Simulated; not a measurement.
# Ta2C (P1): convergence with wavefunction cutoff

Aim: find how far wavefunction cutoff must go before the results for Ta2C settle, at LDA. This setting moves, with any that are tied to it; all else stays.

Program: an electronic-structure code. These are calculated values, not measurements. Logs are shortened: lines on timing, memory, paths and dates and some standing lists are left out, and cuts for length are marked.

## (1) The cell of the first run

The typed cell holds 3 atoms: a = 3.106 Å, b = 3.106 Å, c = 4.946 Å, α = 90.00°, β = 90.00°, γ = 120.00°.

The cell isn't the ideal one: atoms moved at random, drawn with an rms of 0.05 Å.

## (2) With wavefunction cutoff 200 eV

Input file input.yaml:

```yaml
crystal:
  lattice:
    - [3.1059, 0.0, 0.0]
    - [-1.55295, 2.6897883016, 0.0]
    - [0.0, 0.0, 4.9464]
  atoms:
    - { symbol: Ta, position: [0.678654, 0.341423, 0.751769] }
    - { symbol: Ta, position: [0.329861, 0.666212, 0.259168] }
    - { symbol: C, position: [0.010999, -0.00045, 0.005995] }
hamiltonian:
  xc: lda
  pseudopotentials: { kind: paw }
kpoints:
  mp_grid: { grid: [7, 7, 4] }
scf:
  occupations: { method: methfessel_paxton, width: 0.05 }
output:
  forces: true
  stress: true
  eigenvalues: true
basis:
  ecutwfc: "200 eV"
```

Potentials or basis: built-in PAW.

The run is started by

```
$ dft run input.yaml --threads 2 --pin off --max-ram 5632MiB --backend cpu --events-out ev --progress --plain --runs-dir out
```

Run time: 7.1 s. Hardware: 2 threads of Intel Xeon at 2.50GHz (Skylake/Cascade Lake), shared host; peak memory 0.32 GiB.

What came out:

```yaml
Free_energy: -19606.1679 eV
Pressure: -6.3 GPa
Largest_force: 0.594 eV/Å
Band_gap_on_the_k_mesh: none (metal or under the smearing width)
```

## (3) With wavefunction cutoff 250 eV

input.yaml, as its differences from that of step 2:

```diff
@@ -21,2 +21,2 @@
 basis:
-  ecutwfc: "200 eV"
+  ecutwfc: "250 eV"
```

Potentials or basis: built-in PAW.

The run is started by

```
$ dft run input.yaml --threads 2 --pin off --max-ram 5632MiB --backend cpu --events-out ev --progress --plain --runs-dir out
```

It took 7.7 s on 2 threads of Intel Xeon at 2.50GHz (Skylake/Cascade Lake), shared host; peak memory 0.34 GiB.

What came out:

```yaml
Free_energy: -19609.3194 eV
Pressure: -9.2 GPa
Largest_force: 0.520 eV/Å
Band_gap_on_the_k_mesh: none (metal or under the smearing width)
```

## (4) With wavefunction cutoff 300 eV

input.yaml, as its differences from that of step 3:

```diff
@@ -21,2 +21,2 @@
 basis:
-  ecutwfc: "250 eV"
+  ecutwfc: "300 eV"
```

The run is started by

```
$ dft run input.yaml --threads 2 --pin off --max-ram 5632MiB --backend cpu --events-out ev --progress --plain --runs-dir out
```

Wall time 7.3 s (2 threads of Intel Xeon at 2.50GHz (Skylake/Cascade Lake), shared host); peak memory 0.35 GiB.

Results:

* Free energy: -19609.9198 eV
* Pressure: -8.4 GPa
* Largest force: 0.526 eV/Å
* Band gap on the k mesh: none (metal or under the smearing width)

## (5) With wavefunction cutoff 350 eV

input.yaml, as its differences from that of step 4:

```diff
@@ -21,2 +21,2 @@
 basis:
-  ecutwfc: "300 eV"
+  ecutwfc: "350 eV"
```

The run is started by

```
$ dft run input.yaml --threads 2 --pin off --max-ram 5632MiB --backend cpu --events-out ev --progress --plain --runs-dir out
```

Wall time 11 s (2 threads of Intel Xeon at 2.50GHz (Skylake/Cascade Lake), shared host); peak memory 0.37 GiB.

Results:

- Free energy: -19610.0570 eV
- Pressure: -8.6 GPa
- Largest force: 0.530 eV/Å
- Band gap on the k mesh: none (metal or under the smearing width)

## (6) With wavefunction cutoff 400 eV

input.yaml, as its differences from that of step 5:

```diff
@@ -21,2 +21,2 @@
 basis:
-  ecutwfc: "350 eV"
+  ecutwfc: "400 eV"
```

Potentials or basis: built-in PAW.

The run is started by

```
$ dft run input.yaml --threads 2 --pin off --max-ram 5632MiB --backend cpu --events-out ev --progress --plain --runs-dir out
```

Run time: 12 s. Hardware: 2 threads of Intel Xeon at 2.50GHz (Skylake/Cascade Lake), shared host; peak memory 0.38 GiB.

Results (log left out):

- Free energy: -19610.0950 eV
- Pressure: -8.6 GPa
- Largest force: 0.530 eV/Å
- Band gap on the k mesh: none (metal or under the smearing width)

## (7) With wavefunction cutoff 450 eV

input.yaml, as its differences from that of step 6:

```diff
@@ -21,2 +21,2 @@
 basis:
-  ecutwfc: "400 eV"
+  ecutwfc: "450 eV"
```

The run is started by

```
$ dft run input.yaml --threads 2 --pin off --max-ram 5632MiB --backend cpu --events-out ev --progress --plain --runs-dir out
```

Wall time 12 s (2 threads of Intel Xeon at 2.50GHz (Skylake/Cascade Lake), shared host); peak memory 0.4 GiB.

It converged, with:

| Property | Result |
| --- | --- |
| Free energy | -19610.1037 eV |
| Pressure | -8.6 GPa |
| Largest force | 0.530 eV/Å |
| Band gap on the k mesh | none (metal or under the smearing width) |

## (8) With wavefunction cutoff 500 eV

input.yaml, as its differences from that of step 7:

```diff
@@ -21,2 +21,2 @@
 basis:
-  ecutwfc: "450 eV"
+  ecutwfc: "500 eV"
```

The run is started by

```
$ dft run input.yaml --threads 2 --pin off --max-ram 5632MiB --backend cpu --events-out ev --progress --plain --runs-dir out
```

Wall time 13 s (2 threads of Intel Xeon at 2.50GHz (Skylake/Cascade Lake), shared host); peak memory 0.41 GiB.

Results (log left out):

```yaml
Free_energy: -19610.1049 eV
Pressure: -8.6 GPa
Largest_force: 0.530 eV/Å
Band_gap_on_the_k_mesh: none (metal or under the smearing width)
```

## (9) With wavefunction cutoff 600 eV

input.yaml, as its differences from that of step 8:

```diff
@@ -21,2 +21,2 @@
 basis:
-  ecutwfc: "500 eV"
+  ecutwfc: "600 eV"
```

Potentials or basis: built-in PAW.

The run is started by

```
$ dft run input.yaml --threads 2 --pin off --max-ram 5632MiB --backend cpu --events-out ev --progress --plain --runs-dir out
```

Wall time 16 s (2 threads of Intel Xeon at 2.50GHz (Skylake/Cascade Lake), shared host); peak memory 0.44 GiB.

The run converged. Its results:

- Free energy: -19610.1056 eV
- Pressure: -8.6 GPa
- Largest force: 0.530 eV/Å
- Band gap on the k mesh: none (metal or under the smearing width)

## (10) With wavefunction cutoff 800 eV

input.yaml, as its differences from that of step 9:

```diff
@@ -21,2 +21,2 @@
 basis:
-  ecutwfc: "600 eV"
+  ecutwfc: "800 eV"
```

Potentials or basis: built-in PAW.

The run is started by

```
$ dft run input.yaml --threads 2 --pin off --max-ram 5632MiB --backend cpu --events-out ev --progress --plain --runs-dir out
```

The program printed:

```text
Warning: RAYON_NUM_THREADS=2 ignored (pool sized by the plan → 2); use --threads N
Engine: dft, x86_64-unknown-linux-gnu
Pseudopotentials: kind: paw
Pseudopotential: Ta, paw, valence charge 13, recommended cutoff 420 eV (normal), Ta.paw
Pseudopotential: C, paw, valence charge 4, recommended cutoff 420 eV (normal), C.paw
Functional definition: SPW92
  exchange = slater_x
  correlation = pw_c
Crystal: 3 atoms, lattice volume = 41.323 Å³
Basis set: ecut = 800 eV, 2117 PW (Γ)
Bands: 19, of which v1, the nominal top of the filled ones, is band 15 counted from 1 (14 counted from 0)
Symmetry: 1 space group operations
Space group: P1 (ITA 1), of the structure as read, at distance tolerance 3.5e-5 Å
k-points: 99 of 196 (time reversal used)
Non-local potential: Ta, projectors of the file, l = 0: 3, l = 1: 2, l = 2: 2, l = 3: 1
Non-local potential: C, projectors of the file, l = 0: 2, l = 1: 2, l = 2: 1
PAW form: soft (Blöchl's): semilocal exchange-correlation on the pseudo side does not see the compensation charge
PAW frozen core: Ta, regenerated for the run's functional, and the local potential with it (the file was generated under x = pbe(κ = 0.804, μ = 0.2195149727645171), c = pbe(β = 0.06672455060314922))
PAW frozen core: C, regenerated for the run's functional, and the local potential with it (the file was generated under x = pbe(κ = 0.804, μ = 0.2195149727645171), c = pbe(β = 0.06672455060314922))
PAW one-centre angular grid: Ta, 590 points (default); XC on 64 Gauss nodes
PAW one-centre angular grid: C, 110 points (default); XC on 64 Gauss nodes
Initial density: superposition of atomic densities (neutral atoms: chi_scale 0, normalization atom), corrected by the library's trained network
Initial wavefunctions: pseudopotential atomic-orbital guess
Functional: x = slater, c = lda
SCF iter   1: F=—  HF=-19610.110882 eV  |F-HF|=—  |Δ(HF+E_count)|=         —  Δρ=6.98e-3  dr2=1.31e-2  ethr=1.77e-3  ⟨swp⟩=5.9  Hψ=8736  notcnv=0
preconditioner: auto → none  [insulator: Δε(μ)=0.047 eV  Ē_g=7.047 eV  σ=0.050 eV  W_gap=0.70  n_scr=10 (ndim 8)  ℏωp=21.6 eV  f_vac=0.000  D(μ)=0.85/eV (n_scr^D=2)  ε∞_Penn≈10.4]
SCF iter   2: F=—  HF=-19610.106790 eV  |F-HF|=—  |Δ(HF+E_count)|=   4.09e-3  S|Δr|=    0.00e0  Δρ=2.89e-3  dr2=1.79e-3  ethr=4.38e-5  ⟨swp⟩=2.5  Hψ=3600  notcnv=0
SCF iter   3: F=—  HF=-19610.106566 eV  |F-HF|=—  |Δ(HF+E_count)|=   2.25e-4  S|Δr|=    0.00e0  Δρ=8.29e-4  dr2=6.19e-4  ethr=5.98e-6  ⟨swp⟩=2.1  Hψ=2827  notcnv=0
SCF iter   4: F=—  HF=-19610.106423 eV  |F-HF|=—  |Δ(HF+E_count)|=   1.43e-4  S|Δr|=    0.00e0  Δρ=3.06e-4  dr2=1.85e-5  ethr=2.06e-6  ⟨swp⟩=2.0  Hψ=2594  notcnv=0
SCF iter   5: F=—  HF=-19610.106422 eV  |F-HF|=—  |Δ(HF+E_count)|=   5.31e-7  S|Δr|=    0.00e0  Δρ=6.58e-5  dr2=7.73e-7  ethr=6.16e-8  ⟨swp⟩=2.2  Hψ=2444  notcnv=0
SCF iter   6: F=-19610.106422 eV  HF=-19610.106422 eV  |F-HF|=2.62e-9  |Δ(HF+E_count)|=   5.40e-8  S|Δr|=    0.00e0  Δρ=9.36e-6  dr2=1.35e-8  ethr=3.33e-10  ⟨swp⟩=5.9  Hψ=8486  notcnv=0
SCF 1 converged in 6 iterations: F = -19610.106422 eV  dr2 = 1.35e-8
SCF converged after 6 iterations
Stability not checked: this state was not tested for a lower state beside it, because cold or Methfessel-Paxton smearing, or corrected tetrahedra, fill the levels in a way that the test cannot read (fill_not_monotonic; see scf.lower_state_search)
Free energy (F): -19610.106422 eV
Harris-Foulkes:  -19610.106422 eV  (|F-HF|=2.62e-9)
Internal energy: -19610.106227 eV  (E = F + TS)
E sigma→0 (E₀):  -19610.106373 eV
Entropy (-TS):   -0.000196 eV (-0.065 meV/atom)
Fermi energy:    18.128933 eV
Step filling:    the computed levels leave a gap of 0.0389 eV = 0.8 smearing widths at the electron count; against every level under it full and every level over it empty, smearing changes F+E_penalty+E_count by +0.095 meV and its σ→0 estimate by +0.144 meV
--- Per-component energies (eV) ---
  E_band       = -200.295136
  E_kinetic    = 821.788752
  E_local      = -1196.888655  (includes V_loc(G=0)·N_el)
  E_nonlocal   = 67.241832
  E_hartree    = 410.088271
  E_xc         = -482.625145
  E_vxc        = -469.039512  (∫ρ·V_xc dr)
  E_paw        = -16389.262517  (= ΣΔE_a)
  E_vpaw       = -243.573429  (= ΣTr[D̂ρ^β])
  E_aug_tail   = -0.000002  (compensation charges beyond the density's cutoff)
  E_ewald      = -2841.029400
  E_core_change = 0.580638  (= ΣΔE_core)
  E_smearing   = -0.000196  (= −TS)
  E_closure    = 0.000000  (closes the sum)
  Σ components = -19610.106422   (vs F -19610.106422, Δ=0.00e0)
--- Forces (eV/Å), atoms counted from 1 ---
  atom   1  Ta     0.04295382    -0.22968244     0.16623213
  atom   2  Ta     0.43763323     0.01234689    -0.11137307
  atom   3  C     -0.48058832     0.21733654    -0.05485887
  max |Σ_I F_I| component: 1.27e-6 eV/Å
--- Stress (GPa, compression-positive) ---
       -8.509923      -0.056475       0.960651
       -0.056475      -8.499647       0.581215
        0.960651       0.581215      -8.820450
  P = ⅓ Tr σ = -8.6100 GPa (-86.100 kbar)
--- Band table (eV; the first three rows and the last of 99) ---
  k-point 0: bands = ["-49.6389", "-49.5709", "-16.6166", "-15.9478", "-15.9380", "-15.8388", "-15.8237", "-15.7408", "5.3359", "11.3673", "14.6087", "14.6283", "15.2192", "18.0924", "18.5874", "18.6796", "19.1604", "19.3456", "20.3104"]
  k-point 1: bands = ["-49.6291", "-49.5808", "-16.4959", "-15.9309", "-15.9240", "-15.8756", "-15.8528", "-15.8415", "5.5724", "10.9723", "14.4650", "14.5093", "15.5688", "17.5207", "18.1497", "18.2099", "19.8165", "19.9830", "21.0636"]
  k-point 2: bands = ["-49.6076", "-49.6024", "-16.2156", "-16.1719", "-15.8967", "-15.8939", "-15.8802", "-15.8775", "5.8405", "10.5540", "14.3391", "14.4063", "16.3066", "16.6583", "17.8288", "17.8673", "21.0164", "21.1073", "21.5153"]
  k-point 98: bands = ["-49.5839", "-49.5623", "-16.4977", "-16.3785", "-16.1556", "-16.1003", "-16.0021", "-15.8851", "6.8956", "12.3131", "13.5500", "13.7648", "15.6889", "16.2530", "17.2226", "18.6528", "20.9373", "21.4582", "22.4410"]
```

Wall time 21 s (2 threads of Intel Xeon at 2.50GHz (Skylake/Cascade Lake), shared host); peak memory 0.45 GiB.

Results:

| Item | Value |
| --- | --- |
| Free energy | -19610.1064 eV |
| Pressure | -8.6 GPa |
| Largest force | 0.530 eV/Å |
| Band gap on the k mesh | none (metal or under the smearing width) |

## (11) Result

```tsv
wavefunction cutoff	energy less the tightest run, at zero smearing (meV/atom)	pressure (GPa)	largest force (eV/Å)	SCF cycles	CPU time (s)	peak memory (GiB)
200 eV	1312.86	-6.28	0.594	6	5.5	0.32
250 eV	262.34	-9.25	0.520	6	6.8	0.34
300 eV	62.20	-8.45	0.526	6	7.6	0.35
350 eV	16.47	-8.56	0.530	6	9.4	0.37
400 eV	3.80	-8.59	0.530	6	12	0.38
450 eV	0.91	-8.61	0.530	6	13	0.4
500 eV	0.52	-8.61	0.530	6	14	0.41
600 eV	0.26	-8.61	0.530	6	17	0.44
800 eV	0.00	-8.61	0.530	6	25	0.45
```

Against the tightest run, the energy stays within 1 meV/atom from 450 eV on; the pressure stays within 0.1 GPa from 350 eV on; the largest force stays within 0.005 eV/Å from 300 eV on. The tightest run that finished is the yardstick and may itself not be fully converged.

Caveats: the PAW data sets come from PBE, with cores solved anew for the run's functional, which leaves a small shift of forces and pressure.
